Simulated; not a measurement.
input.yaml for LiCu2P2

```yaml
crystal:
  lattice:
    - [-1.9435, 1.9435, 4.775]
    - [1.9435, -1.9435, 4.775]
    - [1.9435, 1.9435, -4.775]
  atoms:
    - { symbol: Li, position: [0.0, 0.0, 0.0] }
    - { symbol: Cu, position: [0.75, 0.25, 0.5] }
    - { symbol: Cu, position: [0.25, 0.75, 0.5] }
    - { symbol: P, position: [0.388, 0.388, 0.0] }
    - { symbol: P, position: [0.612, 0.612, 0.0] }
basis:
  ecutwfc: 290
  xc_grid: 2
kpoints:
  mp_grid: { grid: [6, 6, 6] }
hamiltonian:
  xc: rpbe
scf:
  occupations: { method: gaussian, width: 0.1 }
output:
  forces: true
  stress: true
  eigenvalues: true
```

Command:

```bash
dft run input.yaml --threads 1 --pin off --max-ram 1331MiB --backend cpu --events-out ev --progress --plain --runs-dir out
```

From the log (HF is the Harris–Foulkes energy, dr2 the density residual in eV):

```text
Warning: basis.ecutwfc = 290 eV is below the records' recommended 420 eV, and the density's cutoff is lower with it unless basis.ecutrho_ratio is high enough to keep the records' density cutoff: compare with a run at a higher cutoff
basis.fft_grid_basis auto: the FFT boxes are laid along the combinations [[1, 0, 1], [0, 1, 1], [0, 0, 1]] of the cell's own vectors, 3.887, 3.887 and 5.510 Å long. The dense box has 24×24×32 points. Along the cell's own vectors, as sized, it would have 32×32×32, 1.78 times as many. Of the 16 symmetry operations that the crystal satisfies within crystal.symmetry.tolerance (time reversal apart …
Pseudopotential: Li, paw, valence charge 3, recommended cutoff 420 eV (normal)
Pseudopotential: Cu, paw, valence charge 19, recommended cutoff 420 eV (normal)
Pseudopotential: P, paw, valence charge 5, recommended cutoff 420 eV (normal)
Crystal: 5 atoms, lattice volume = 72.144 Å³
Basis set: ecut = 290 eV, 809 PW (Γ), FFT grids on a1+a3, a2+a3, a3, exchange–correlation on 48×48×64 points (8 copies of the dense FFT grid, shifted against one another)
Bands: 31, of which v1, the nominal top of the filled ones, is band 26 counted from 1 (25 counted from 0)
Symmetry: 16 space group operations
Space group: I4/mmm (ITA 139), of the structure as read, at distance tolerance 4.2e-5 Å
k-points: 30 of 216
PAW frozen core: Cu, regenerated for the run's functional, and the local potential with it (the file was generated under x = pbe(κ = 0.804, μ = 0.2195), c = pbe(β = 0.0667))
PAW frozen core: P, regenerated for the run's functional, and the local potential with it (the file was generated under x = pbe(κ = 0.804, μ = 0.2195), c = pbe(β = 0.0667))
Initial density: superposition of atomic densities, corrected by the library's trained network
SCF iter   1: HF=-14984.692231 eV  Δρ=3.90e-3  dr2=5.31e-3
SCF iter   2: HF=-14984.673312 eV  Δρ=1.21e-2  dr2=6.77e-2
SCF iter   3: HF=-14984.665649 eV  Δρ=2.87e-3  dr2=4.81e-3
SCF iter   4: HF=-14984.662686 eV  Δρ=2.80e-4  dr2=3.45e-5
automatic band count: iteration 4 solves 30 bands in place of 31: the levels show a gap, and the empty bands left out lie too high to hold charge; the band table lists the bands solved (type scf.n_extra_bands for more)
SCF iter   5: HF=-14984.662801 eV  Δρ=7.82e-5  dr2=5.31e-6
SCF iter   6: HF=-14984.662795 eV  Δρ=2.15e-5  dr2=5.36e-7
SCF iter   7: F=-14984.662795 eV  HF=-14984.662795 eV  Δρ=6.70e-6  dr2=6.21e-8
SCF 1 converged in 7 iterations: F = -14984.662795 eV  dr2 = 6.21e-8
SCF converged after 7 iterations
Free energy (F): -14984.662795 eV
E sigma→0 (E₀):  -14984.660554 eV
Entropy (-TS):   -0.004481 eV (-0.896 meV/atom)
Fermi energy:    10.352283 eV
--- Forces (eV/Å), atoms counted from 1 ---
  atom   1  Li    -0.00000000     0.00000000     0.00000000
  atom   2  Cu    -0.00000000     0.00000000     0.00000000
  atom   3  Cu    -0.00000000     0.00000000     0.00000000
  atom   4  P      0.00000000    -0.00000000    -0.08129579
  atom   5  P      0.00000000    -0.00000000     0.08129579
--- Stress (GPa, compression-positive) ---
        3.516392       0.000000       0.000000
        0.000000       3.516392      -0.000000
        0.000000      -0.000000       3.092920
  P = ⅓ Tr σ = 3.3752 GPa (33.752 kbar)
```

Settings here are deliberately varied, not converged. Forces of this functional on these PAW sets can be off by 10 %.

Wall-clock times with 5 atoms in the input: RPBE single point, 5 s; PBE single point, 7.4 s. They ran on one thread (processor not recorded). The times give a sense of scale, and aren't a controlled comparison. The program was a development build.
